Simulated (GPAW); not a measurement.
Runs of GPAW 26.7.0 on Mg. Symmetry: P6_3/mmc, No. 194, hexagonal system. Conventional cell: a = 3.209 Å, b = 3.209 Å, c = 5.210 Å, α = 90.00°, β = 90.00°, γ = 120.00°. Mg (site symmetry -6m2) has 12 Mg at 3.20 to 3.21 Å as nearest neighbours. 

```csv
task,level,potentials or basis,cell,k mesh,smearing,band path,band points,older calculator (legacy_gpaw),optimizer,fmax,gap on the mesh (eV),pressure (GPa),relaxed volume (Å³/atom)
band structure,LDA,"the program's PAW data sets (release 1.2.1) made for this functional, pw",as given,7 × 7 × 4,fermi-dirac 0.05 eV,"GMKGALHA,LM,KH",80,-,-,-,-,-2.3,-
single point,PBE,"GPAW PAW data sets (gpaw-data 1.2.1), pw",as given,10 × 10 × 5,gaussian 0.027 eV,-,-,-,-,-,none,-0.5,-
single point,LDA,"the program's PAW data sets (release 1.2.1) made for this functional, pw",as given,10 × 10 × 5,fermi-dirac 0.05 eV,-,-,-,-,-,none,(b),-
single point,optB88-vdW,"GPAW PAW data sets (gpaw-data 1.2.1), pw",as given,10 × 10 × 5,fermi-dirac 0.05 eV,-,-,yes,-,-,none,-,-
band structure,PBEsol,"PAW data sets generated in the run's folder for this functional, pw",as given,10 × 10 × 5,fermi-dirac 0.05 eV,"GMKGALHA,LM,KH",60,-,-,-,-,-1.1,-
single point,PBE,"GPAW PAW data sets (gpaw-data 1.2.1), pw",as given,10 × 10 × 5,gaussian 0.016 eV,-,-,-,-,-,none,-0.5,-
relaxation of cell and atoms,r2SCAN+D3(BJ),"GPAW PAW data sets (gpaw-data 1.2.1), pw",relaxed,7 × 7 × 4,fermi-dirac 0.05 eV,-,-,-,FIRE,0.05 eV/Å,none,0.1,(a)
relaxation of cell and atoms,PBE+D3,"GPAW PAW data sets (gpaw-data 1.2.1), pw",relaxed,7 × 7 × 4,fermi-dirac 0.05 eV,-,-,-,BFGS,0.02 eV/Å,none,0.0,22.27
relaxation of cell and atoms,revPBE+D4,"the program's PAW data sets (release 1.2.1) made for this functional, pw",relaxed,10 × 10 × 5,fermi-dirac 0.05 eV,-,-,-,BFGS,0.01 eV/Å,none,0.1,23.25
single point,PBE,"GPAW PAW data sets (gpaw-data 1.2.1), pw",as given,10 × 10 × 5,gaussian 0.013 eV,-,-,-,-,-,none,-0.5,-
single point,PBE,"GPAW PAW data sets (gpaw-data 1.2.1), pw",as given,10 × 10 × 5,gaussian 0.05 eV,-,-,-,-,-,none,-0.5,-
single point,r2SCAN,"GPAW PAW data sets (gpaw-data 1.2.1), pw",as given,10 × 10 × 5,fermi-dirac 0.05 eV,-,-,-,-,-,none,-0.9,-
```

Alike in all rows: no spin polarisation; cutoff (eV) 800.

Question: Fill in the values left out.

Answer: (a) 22.26; (b) -2.4.

Caveats: the PAW data sets were made with another functional, which shifts forces and pressure a little (some runs); the real-space grid changes only in steps as the cell moves (some runs); pairwise dispersion overbinds metals, which lowers pressure and volume (some runs).

A k mesh can miss the band edges.

A gap of «none» marks a metal or a gap under the smearing width.

Not every run made on this cell is shown here.

Time and hardware: 12 timed runs behind this (inputs of 2 atoms) took 31 s to 23 min of wall time each (median 43 s), on one thread of various Arm Neoverse and Intel Xeon processors. Of these: optB88-vdW single point, 31 s; PBE single point (4 runs), 31 to 37 s each; LDA band structure, 49 s; PBE+D3 cell relaxation, 1.7 min; r2SCAN single point, 2.6 min; r2SCAN+D3(BJ) cell relaxation, 23 min. This isn't a like-for-like benchmark. The hosts were shared, so the times are rough.
